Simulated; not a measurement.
# YPt$_{3}$: levels along high-symmetry lines

```yaml
crystal:
  lattice:
    - [4.07610, 0.00000, 0.00000]
    - [0.00000, 4.07610, 0.00000]
    - [0.00000, 0.00000, 4.07610]
  atoms:
    - { symbol: Y, position: [0.00000, 0.00000, 0.00000] }
    - { symbol: Pt, position: [0.00000, 0.50000, 0.50000] }
    - { symbol: Pt, position: [0.50000, 0.00000, 0.50000] }
    - { symbol: Pt, position: [0.50000, 0.50000, 0.00000] }
```

Atoms are numbered in the order listed.

The cell is COD entry 1538851, as deposited and not checked against the literature; nothing was relaxed.

Spin polarisation is left out, and whether a magnetic state lies lower isn't shown here.

Spin–orbit coupling is left out, though it moves levels of the heavy atoms by tenths of an eV or more.

All numbers below come from an electronic-structure code, DFT, PBEsol, all-electron LAPW, scalar-relativistic.

Settings: a Γ-centred 8×8×8 k mesh, Fermi–Dirac smearing of 0.08 eV, basis error target 0.5 meV/atom, no spin polarisation.

Points in fractions of the reciprocal vectors of this cell: Γ (0, 0, 0), X (0, 0.5, 0), M (0.5, 0.5, 0), R (0.5, 0.5, 0.5). The path runs Γ–X–M–Γ–R–X–R–M. Energies are in eV from the Fermi level; (×n) counts levels within 4 meV of each other, which need not be degenerate by symmetry.

Question: Is there a gap?

Answer: none: with an odd electron count and no spin polarisation the bands can't all be full, a metal in this set-up (in compounds, spin order or a distortion in a larger cell can open a gap).

Question: List the levels between -20 and 10 eV at the symmetry points.

Answer: 
Γ: -8.40, -5.76 (×2), -5.55, -5.30 (×3), -2.61 (×3), -0.99 (×2), -0.10, 0.37 (×3), 2.81 (×3), 4.02 (×2), 6.73 (×3), 9.99 (×3)
X: -6.17, -5.27, -4.63, -4.56, -4.20, -3.55 (×2), -3.53, -3.29 (×2), -2.47, -2.13, -1.90, -1.81 (×2), -0.79, 0.37, 2.24 (×2), 3.44, 4.35, 5.85, 6.42, 9.15 (×2), 9.95 (×2)
M: -4.76 (×2), -4.47, -4.03, -3.62, -3.38 (×2), -3.30, -3.27 (×2), -3.04, -2.31, -2.15 (×2), -1.65, -1.50, -1.08, 1.80 (×2), 3.24 (×2), 4.55, 7.16, 7.26
R: -6.12 (×3), -5.08, -3.39 (×3), -2.60 (×3), -2.10 (×2), -0.29, -0.04 (×3), 1.29 (×3), 2.68 (×3), 6.11 (×2), 9.48 (×3)

Cost: the run behind this (4 atoms in its input) took 3.3 min of wall time on one thread of Arm Neoverse V1, with a peak memory of 0.78 GiB. Launch command: `dft run input.yaml --threads 1 --pin off --max-ram 4096MiB --backend cpu --events-out ev --progress --plain --runs-dir out`. The host was shared with other jobs. The program was a development build.
